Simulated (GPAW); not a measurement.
# NiPt (R-3m) in GPAW: equation of state with r2SCAN

Aim: the equation of state of NiPt with r2SCAN.

Program: GPAW 26.7.0. These are calculated values, not measurements. Logs are shortened: lines on timing, memory, paths and dates and some standing lists are left out, and cuts for length are marked. The log counts tension as positive stress, the text compression.

**1. The structure**

Symmetry: R-3m, No. 166, trigonal system. Conventional cell: a = 2.707 Å, b = 2.707 Å, c = 12.689 Å, α = 90.00°, β = 90.00°, γ = 120.00°. Around Pt (site symmetry -3m) lie 6 Ni at 2.63 Å and 6 Pt at 2.71 Å. Around Ni (site symmetry -3m) lie 6 Pt at 2.63 Å and 6 Ni at 2.71 Å.

The cell comes from a database or a generator and needn't be the stable form of this composition.

**2. Equation of state, r2SCAN, collinear spin, ferromagnetic start**

run.py reads:

```python
from ase import Atoms
from ase.eos import EquationOfState
from ase.io import Trajectory
from ase.units import GPa
from ase.parallel import parprint
from gpaw import GPAW, PW

atoms = Atoms(['Pt', 'Ni'],
              cell=[[1.3535998424, 0.7815012334, 4.2296453483],
                    [-1.3535998424, 0.7815012334, 4.2296453483],
                    [0.0, -1.5630024668, 4.2296453483]],
              scaled_positions=[[0.5, 0.5, 0.5],
                                [0.0, 0.0, 0.0]],
              pbc=True)
atoms.set_initial_magnetic_moments([0.0, 1.0])

traj = Trajectory('eos.traj', 'w')
volumes, energies = [], []
for x in [0.94, 0.96, 0.98, 1.0, 1.02, 1.04, 1.06]:
    a = atoms.copy()
    a.set_cell(atoms.cell * x**(1 / 3), scale_atoms=True)
    calc = GPAW(mode=PW(600),
                xc='MGGA_X_R2SCAN+MGGA_C_R2SCAN',
                kpts={'size': (8, 8, 8), 'gamma': True},
                occupations={'name': 'fermi-dirac', 'width': 0.05},
                nbands=29,
                convergence={'density': 1e-05, 'energy': 1e-05},
                maxiter=150,
                txt=f'eos-{x:.2f}.txt')
    a.calc = calc
    energies.append(a.get_potential_energy(force_consistent=True))
    volumes.append(a.get_volume())
    p = -a.get_stress()[:3].mean() / GPa
    calc.write(f'eos-{x:.2f}.gpw')
    traj.write(a)
    parprint(f'{x:.2f} {volumes[-1]:10.4f} A^3 {energies[-1]:14.6f} eV {p:9.3f} GPa', flush=True)

v0, e0, B = EquationOfState(volumes, energies, eos='birchmurnaghan').fit()
parprint(f'V0 = {v0:.4f} A^3, E0 = {e0:.6f} eV, B0 = {B / GPa:.2f} GPa')
```

Potentials or basis: GPAW PAW data sets (gpaw-data 1.2.1), pw.

The run is started by

```sh
$ OMP_NUM_THREADS=1 mpirun -n 4 gpaw python run.py
```

What it wrote:

```text
__  _  _
 | _ |_)|_||  |
 |__||  | ||/\| - 26.7.0

Input parameters:
  mode=PW(ecut=600.0),
  convergence={'density': 1e-05, 'energy': 1e-05},
  kpts=MonkhorstPack(size=(8, 8, 8), gamma=True),
  maxiter=150,
  nbands=29,
  occupations=Occupations(name='fermi-dirac', width=0.05),
  xc=XC(name='MGGA_X_R2SCAN+MGGA_C_R2SCAN')

Diagonalizing LCAO Hamiltonian
Converting LCAO to pw mode

       Pt

       Ni

Atoms  # Å, Bohr magnetons
|   | symbol |        x |         y |        z |    initial magnetic moments |
|---|--------|----------|-----------|----------|-----------------------------|
| 0 |     Pt | 0.000000 | -0.000000 | 6.214953 | ( 0.0000,  0.0000,  0.0000) |
| 1 |     Ni | 0.000000 |  0.000000 | 0.000000 | ( 0.0000,  0.0000,  1.0000) |

Unit cell  # Å
| periodic |         x |         y |        z |  lengths |    angles |
|----------|-----------|-----------|----------|----------|-----------|
|      yes |  1.325968 |  0.765548 | 4.143302 | 4.417149 | 34.937587 |
|      yes | -1.325968 |  0.765548 | 4.143302 | 4.417149 | 34.937587 |
|      yes |  0.000000 | -1.531096 | 4.143302 | 4.417149 | 34.937587 |

Number of symmetries: 12
Symmetry operations  # r_c * U_cc + t_c -> r_c
|    | kind |            matrix            |
|----|------|------------------------------|
|  0 |  E   |  1, 0, 0,  0, 1, 0,  0, 0, 1 |
|  1 |  σ   |  1, 0, 0,  0, 0, 1,  0, 1, 0 |
|  2 |  σ   |  0, 1, 0,  1, 0, 0,  0, 0, 1 |
|  3 |  C3  |  0, 1, 0,  0, 0, 1,  1, 0, 0 |
|  4 |  C3  |  0, 0, 1,  1, 0, 0,  0, 1, 0 |
|  5 |  σ   |  0, 0, 1,  0, 1, 0,  1, 0, 0 |
|  6 |  C2  |  0, 0,-1,  0,-1, 0, -1, 0, 0 |
|  7 |  S6  |  0, 0,-1, -1, 0, 0,  0,-1, 0 |
|  8 |  S6  |  0,-1, 0,  0, 0,-1, -1, 0, 0 |
|  9 |  C2  |  0,-1, 0, -1, 0, 0,  0, 0,-1 |
| 10 |  C2  | -1, 0, 0,  0, 0,-1,  0,-1, 0 |
| 11 |  i   | -1, 0, 0,  0,-1, 0,  0, 0,-1 |

BZ-sampling:
  Number of BZ points: 512
  Number of IBZ points: 65

  Monkhorst-Pack size: [8, 8, 8]
  Monkhorst-Pack shift: [0.0625, 0.0625, 0.0625]

K-points  # in reciprocal-cell coordinates
|     |                                coordinates |     weight |
|-----|--------------------------------------------|------------|
|   0 | (  0.00000000,   0.00000000,   0.00000000) | 0.00195312 |
|   1 | (  0.12500000,   0.00000000,  -0.12500000) | 0.01171875 |
|   2 | (  0.12500000,   0.00000000,   0.00000000) | 0.01171875 |
|   3 | (  0.12500000,   0.12500000,  -0.12500000) | 0.01171875 |
|   4 | (  0.12500000,   0.12500000,   0.00000000) | 0.01171875 |
|   5 | (  0.12500000,   0.12500000,   0.12500000) | 0.00390625 |
|   6 | (  0.25000000,  -0.12500000,  -0.12500000) | 0.01171875 |
|   7 | (  0.25000000,   0.00000000,  -0.25000000) | 0.01171875 |
|   8 | (  0.25000000,   0.00000000,  -0.12500000) | 0.02343750 |
|   9 | (  0.25000000,   0.00000000,   0.00000000) | 0.01171875 |
| ... |                                            |            |
|  64 | (  0.50000000,   0.50000000,   0.50000000) | 0.00195312 |

Plane wave coefficients: 857
Cutoff: 600.0 eV

Spin-components: 2 (collinear spins)
Bands:           29
Projectors:      12
Spin-degeneracy: 1
Datatype:        complex128

Parallelization:
  kpt:    4
  domain: 1
  band:   1

Density:
  Valence electrons: 32.0
  Components: 2
  Grid points: [25 25 25]
  Charge: 0.0  # |e|

Potential:
  Grid points: [25 25 25]

species:
  Pt:
    name:    Platinum
    Z:       78.0
    valence: 16
    core:    62
    charge:  0.0  # [|e|]
    compensation charges:
      type: gauss
      rc: 0.41  # [Å]
      lmax: 2
    cutoffs:
      filter: 2.26  # [Å]
      core: 2.26  # [Å]
    projectors
    | kind |    occ | energy [eV] | rcut [Å] |
    |------|--------|-------------|----------|
    |   6s |  1.000 |      -5.628 |    1.307 |
    |   5p |  6.000 |     -56.051 |    1.371 |
    |   6p |  0.000 |      -0.845 |    1.371 |
    |   5d |  9.000 |      -6.153 |    1.307 |
    |    s |        |      21.583 |    1.307 |
    |    d |        |      21.058 |    1.307 |

    Using partial waves for Pt as LCAO basis

  Ni:
    name:    Nickel
    Z:       28.0
    valence: 16
    core:    12
    charge:  0.0  # [|e|]
    compensation charges:
      type: gauss
      rc: 0.36  # [Å]
      lmax: 2
    cutoffs:
      filter: 2.14  # [Å]
      core: 1.98  # [Å]
    projectors
    | kind |    occ | energy [eV] | rcut [Å] |
    |------|--------|-------------|----------|
    |   4s |  2.000 |      -5.642 |    1.164 |
    |   3p |  6.000 |     -71.394 |    1.207 |
    |   4p |  0.000 |      -1.226 |    1.207 |
    |   3d |  8.000 |      -8.875 |    1.138 |
    |    s |        |      21.570 |    1.164 |
    |    d |        |      18.337 |    1.138 |

    Using partial waves for Ni as LCAO basis

Reference energy: -541743.361215  # eV

eigensolver:
  PPCG
  Converge bands: occupied
  niter=2

density mixing:
  MSR1-Mixer
  Pratt-step length: 0.05
  Maximum mixing coefficient: 0.75
  Old densities: 10
  SVD Regularization: 0.005
  Good broyden scale: 1.0
  Trust region scale: 1.0
  Backstep threshold: 4.0
  History deletion threshold: 6.0
  Fourier metric: weight=20.0, sigma=0.015

occupation numbers:
  Fermi-Dirac:
    width: 0.0500  # eV

poisson solver:
  ecut: 4800.0  # eV

xc functional:
  name: MGGA_X_R2SCAN+MGGA_C_R2SCAN with 2 nearest neighbor stencil

convergence criteria:
- Maximum integral of absolute [dens]ity change: 1e-05 electrons / valence electron
- Maximum [total energy] change in last 3 cyles: 1e-05 eV / valence electron
- Maximum integral of absolute [eigenst]ate change: 4e-08 eV^2 / valence electron
maximum number of iterations: 150

SCF iterations
|iter     | |      energy | eigst |  dens |  magmom |
|---------|-|-------------|-------|-------|---------|
|iter:   1| |  -42.330872 | +0.13 |       |  +1.0005|
|iter:   2| |  -35.758903 | -1.45 | -0.90 |  +0.9623|
|iter:   3| |  -35.353275 | -2.17 | -1.06 |  +0.8629|
|iter:   4| |  -34.711892 | -2.74 | -1.20 |  +0.9078|
|iter:   5| |  -34.758415 | -2.97 | -1.63 |  +0.9623|
|iter:   6| |  -34.811778 | -2.66 | -1.80 |  +1.0995|
|iter:   7| |  -34.818612 | -4.16 | -2.09 |  +1.1262|
|iter:   8| |  -34.835155 | -3.62 | -2.28 |  +1.1801|
|iter:   9| |  -34.839949 | -4.44 | -2.45 |  +1.1771|
|iter:  10| |  -34.844848 | -4.40 | -2.90 |  +1.1860|
|iter:  11| |  -34.848352 | -4.82 | -3.00 |  +1.1796|
|iter:  12| |  -34.852934 | -4.29 | -3.28 |  +1.1836|
|iter:  13| |  -34.852726 | -5.20 | -2.72 |  +1.1843|
|iter:  14| |  -34.852608 | -5.43 | -3.12 |  +1.1839|
|iter:  15| |  -34.852384 | -5.10 | -3.33 |  +1.1849|
|iter:  16| |  -34.852647c| -5.76 | -3.25 |  +1.1845|
|iter:  17| |  -34.852656c| -6.96 | -4.06 |  +1.1845|
|iter:  18| |  -34.852660c| -7.62c| -4.41 |  +1.1845|
|iter:  19| |  -34.852669c| -8.30c| -4.67 |  +1.1845|
|iter:  20| |  -34.852673c| -7.86c| -5.29c|  +1.1845|

Converged in 20 steps
Energy contributions relative to reference atoms: (reference = -541743.361215)

Energy contributions:
  Kinetic:          30.488937
  Coulomb:         -26.860834
  Zero:             -0.467552
  External:          0.000000
  Xc:              -38.006601
  Entropy:          -0.013247
  Spinorbit:         0.000000
  ----------------------------
  Free energy:     -34.859296
  Extrapolated:    -34.852673

dipole moment: (-0.000000, -0.000000, -25.185175)  # |e|*Ang

Total magnetic moment: (0.000000, 0.000000, 1.184523)

Local magnetic moments
|        x |        y |        z |
|----------|----------|----------|
| 0.000000 | 0.000000 | 0.278267 |  # Pt   0
| 0.000000 | 0.000000 | 0.993774 |  # Ni   1

Fermi level: 11.098
Eigenvalues  # (at kpt = [0.000, 0.000, 0.000])
| band index |      eig [eV] | occ [0-1] |      eig [eV] | occ [0-1] |
|------------|---------------|-----------|---------------|-----------|
|          0 |       -55.715 |     1.000 |       -54.076 |     1.000 |
|        ... |               |           |               |           |
|          9 |         6.678 |     1.000 |         7.019 |     1.000 |
|         10 |         7.603 |     1.000 |         8.754 |     1.000 |
|         11 |         7.603 |     1.000 |         8.762 |     1.000 |
|         12 |         8.171 |     1.000 |         8.820 |     1.000 |
|         13 |         9.225 |     1.000 |         9.911 |     1.000 |
|         14 |         9.226 |     1.000 |         9.940 |     1.000 |
[... 8 lines left out ...]
|         23 |        36.181 |     0.000 |        36.126 |     0.000 |
|         24 |        36.181 |     0.000 |        36.126 |     0.000 |
|        ... |               |           |               |           |
|         28 |        39.222 |     0.000 |        39.390 |     0.000 |

No gap
No difference between direct/indirect transitions

Stress tensor  # eV/Ang^3
|         x |         y |         z |
|-----------|-----------|-----------|
| -0.120080 | -0.000000 |  0.000000 |
|  0.000000 | -0.120080 | -0.000000 |
|  0.000000 | -0.000000 | -0.108722 |

# Writing to eos-0.94.gpw (mode='')
```

It took 24 min on 4 MPI ranks of Arm Neoverse V2, shared host; peak memory 0.79 GiB.

Results:

```
Equilibrium volume                        : 13.56 Å³/atom (rough: see the caveat)
Bulk modulus at fixed shape and positions : 218 GPa (rough)
```

Energy against volume, from the lowest point:
| volume (Å³/atom) | energy (meV/atom) |
| --- | --- |
| 12.617 | 50.45 |
| 12.886 | 24.35 |
| 13.154 | 7.94 |
| 13.423 | 0.13 |
| 13.691 | 0.00 |
| 13.960 | 6.73 |
| 14.228 | 19.58 |

Caveat: the stock nickel data set gives pressures a few GPa off other programs; the cell was scaled at fixed shape and fractional positions, which overstates the stiffness of a crystal with free parameters, most of all of layers and chains; the PAW data sets were made with another functional, which shifts forces and pressure a little; the program warned that so skewed a cell can give wrong results. The run has no spin-orbit coupling, so splittings on Pt are missing.
